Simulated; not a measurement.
**SnAs: do energies and stresses tell the same story?**

Computed with an electronic-structure code, DFT r2SCAN, scalar-relativistic, plane waves, PAW.

Settings: cutoff 500 eV, Γ-centred mesh 12×12×12 on the computed 2-atom cell, Gaussian smearing of 0.10 eV; no spin polarisation.

Relaxed cell: Fm-3m, a = 5.749 Å, b = 5.749 Å, c = 5.749 Å, α = 90.00°, β = 90.00°, γ = 90.00°, 2 atoms in the primitive cell. Whether it is the stable form of this composition wasn't checked.

Energies at zero smearing and pressures from the stress tensor, at volumes with shape and atoms relaxed:
```tsv
V (Å³/atom)	E − E(first) (meV/atom)	P (GPa)
20.896	0.00	12.48
21.608	-46.32	8.49
22.321	-76.46	5.17
23.033	-93.04	2.36
23.745	-98.10	-0.01
24.458	-93.46	-1.98
25.170	-80.78	-3.64
26.120	-53.61	-5.45
```

Task: Check P = −dE/dV between neighbouring volumes, and get the bulk modulus from the pressures alone.

Result: With 1 eV/Å³ = 160.2 GPa:
```tsv
middle V (Å³/atom)	−ΔE/ΔV (GPa)	mean P (GPa)
21.252	10.419	10.484
21.964	6.777	6.832
22.677	3.730	3.766
23.389	1.137	1.178
24.101	-1.043	-0.995
24.814	-2.852	-2.811
25.645	-4.582	-4.542
```

The two differ by 0.07 GPa at most. The mean of two end pressures misses the average over a step by about ΔV² P″/12, up to 0.05 GPa here; with that taken off 0.02 GPa remains. Around V = 23.745 Å³/atom, the two neighbours give B = −V ΔP/ΔV = 23.745 × 4.35 / 1.425 = 72.4 GPa, against B0 = 72.0 GPa from the Birch–Murnaghan fit of the energies.

Wall times with 2 atoms in the input, where recorded: r2SCAN cell relaxation, 8.2 s on 4 threads of Intel Xeon Platinum 8375C (Ice Lake); r2SCAN single point (8 runs), 18 to 98 s each on one thread of AMD EPYC (Zen 3). The times give a sense of scale, and aren't a controlled comparison. The hosts were shared, so the times are rough. The program was a development build.
